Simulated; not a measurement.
The system is Gd2CCl2.

```
Gd Cl C
1.0
     3.76330    0.00000    0.00000
    -1.88165    3.25911    0.00000
     0.00000    0.00000    9.45930
Gd Cl C
2 2 1
Direct
  0.66667 0.33333 0.64525
  0.33333 0.66667 0.35475
  0.66667 0.33333 0.16570
  0.33333 0.66667 0.83430
  0.00000 0.00000 0.50000
```

- Program: an electronic-structure code
- Task: relaxation of cell and atoms
- Functional: PBEsol
- Potentials or basis: built-in PAW
- Cutoff: 420 eV (not typed: the program's choice for these potentials)
- k mesh: 8 × 8 × 3
- Occupations: fermi-dirac, width 0.05 eV
- Spin: collinear spin, ferromagnetic start
- Starting moments: [7.0, 7.0, 0.0, 0.0, 0.0] μB
- Hubbard terms: Gd f U = 5 eV

At the start: volume 23.20 Å³/atom.

Q: How do energy, volume and symmetry change on relaxing?

A: It ends after 9 steps and the volume is 23.18 Å³/atom (-0.1 %); space group P-3m1 (No. 164, to 0.05 Å); moment 14.00 μB per cell.

The path:
```tsv
step	energy change (eV)	largest force (eV/Å)	volume (Å³)
1	0.0000	0.4270	116.02
2	-0.0405	0.1695	112.96
3	-0.0443	0.0555	114.60
4	-0.0447	0.0020	114.72
5	-0.0448	0.0137	115.07
6	-0.0447	0.0119	115.66
7	-0.0447	0.0029	115.91
8	-0.0448	0.0030	115.91
9	-0.0448	0.0030	115.91
```

Final structure:
```cif
data_structure
_symmetry_space_group_name_H-M 'P 1'
_symmetry_Int_Tables_number 1
_cell_length_a 3.7266
_cell_length_b 3.7266
_cell_length_c 9.6376
_cell_angle_alpha 90.000
_cell_angle_beta 90.000
_cell_angle_gamma 120.000
_cell_volume 115.91
loop_
_atom_site_label
_atom_site_type_symbol
_atom_site_fract_x
_atom_site_fract_y
_atom_site_fract_z
_atom_site_occupancy
Gd1 Gd 0.66667 0.33333 0.64169 1
Gd2 Gd 0.33333 0.66667 0.35831 1
Cl1 Cl 0.66667 0.33333 0.17802 1
Cl2 Cl 0.33333 0.66667 0.82198 1
C1 C 0.00000 0.00000 0.50000 1
```

Caveat: the magnetic or orbital state may not be the lowest; the plane-wave basis is chosen anew once the cell has moved, so the energies of steps on either side of that aren't comparable; this functional lacks dispersion, which binds the layers, so the pressure and a relaxed spacing across them are unreliable; the PAW data sets come from PBE, with cores solved anew for the run's functional, which leaves a small shift of forces and pressure.

Cost: the PBEsol+U cell relaxation behind this (5 atoms in its input) took 2 min (wall time) on 2 threads of AMD EPYC 7R43 (Zen 3), with a peak memory of 0.66 GiB. The command was `dft run input.yaml --threads 2 --pin off --max-ram 5632MiB --backend cpu --events-out ev --progress --plain --runs-dir out`. The host was shared, so the time is rough. The program was a development build.
